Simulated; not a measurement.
A relaxation computed with an electronic-structure code, from input to last step.

```yaml
crystal:
  lattice:
    - [3.5200676563, 0.0, 0.0]
    - [0.0, 3.5200676563, 0.0]
    - [0.0, 0.0, 4.692938064]
  atoms:
    - { symbol: Fe, position: [0.0, 0.0, 0.0] }
    - { symbol: Fe, position: [0.5, 0.5, 0.0] }
    - { symbol: S, position: [0.0, 0.5, 0.2551343054] }
    - { symbol: S, position: [0.5, 0.0, 0.7448656946] }
basis:
  ecutwfc: 420
kpoints:
  mp_grid: { grid: [12, 12, 10] }
hamiltonian:
  xc: pbe
  dispersion: d3bj
scf:
  occupations: { method: gaussian, width: 0.1 }
output:
  forces: true
  stress: true
  eigenvalues: true
relax:
  adjacent_minimum: "off"
  f_tol: 0.01
  max_steps: 30
  cell: { stress_tol: 0.1, fix: [volume] }
```

```bash
dft run input.yaml --threads 1 --pin off --max-ram 2560MiB --backend cpu --events-out ev --progress --plain --runs-dir out
```

Computed with an electronic-structure code, DFT PBE+D3(BJ), scalar-relativistic, plane waves, PAW.

The volume is held at 0.94 times that of the relaxed cell.

Of 4 frames 3 are shown, positions in Å and forces in eV/Å; the SCF threshold varies from step to step. Steps run on the plane waves of an earlier cell, with a Pulay correction in the pressure. The basis is chosen afresh for the last frame, the zero of the energies, and at times for earlier ones too; energy and pressure step there, also at an unchanged geometry. Spin polarisation was left out; whether the Fe atoms would carry moments isn't shown by this run.

```xyz
4
Lattice="3.5201 0.0000 0.0000 0.0000 3.5201 0.0000 0.0000 0.0000 4.6929" Properties=species:S:1:pos:R:3:forces:R:3 pbc="T T T" step=1 free_energy_over_end_meV_per_atom=5.13 pressure_GPa=6.62
Fe    0.0000    0.0000    0.0000    0.0000    0.0000    0.0000
Fe    1.7600    1.7600    0.0000    0.0000    0.0000    0.0000
S     0.0000    1.7600    1.1973    0.0000    0.0000    0.5147
S     1.7600    0.0000    3.4956    0.0000    0.0000   -0.5147
4
Lattice="3.5380 0.0000 0.0000 0.0000 3.5380 0.0000 0.0000 0.0000 4.6455" Properties=species:S:1:pos:R:3:forces:R:3 pbc="T T T" step=2 free_energy_over_end_meV_per_atom=0.64 pressure_GPa=4.27
Fe    0.0000    0.0000    0.0000    0.0000    0.0000    0.0000
Fe    1.7690    1.7690    0.0000    0.0000    0.0000    0.0000
S     0.0000    1.7690    1.2045    0.0000    0.0000    0.1621
S     1.7690    0.0000    3.4410    0.0000    0.0000   -0.1621
4
Lattice="3.5487 0.0000 0.0000 0.0000 3.5487 0.0000 0.0000 0.0000 4.6175" Properties=species:S:1:pos:R:3:forces:R:3 pbc="T T T" step=4 free_energy_over_end_meV_per_atom=0.00 pressure_GPa=3.13
Fe    0.0000    0.0000    0.0000    0.0000    0.0000    0.0000
Fe    1.7744    1.7744    0.0000    0.0000    0.0000    0.0000
S     0.0000    1.7744    1.2064    0.0000    0.0000    0.0006
S     1.7744    0.0000    3.4110    0.0000    0.0000   -0.0006
```

The run took 31 s on 1 thread of Intel(R) Xeon(R) Platinum 8559C (Emerald Rapids), with other jobs on the host, peak memory 0.55 GiB.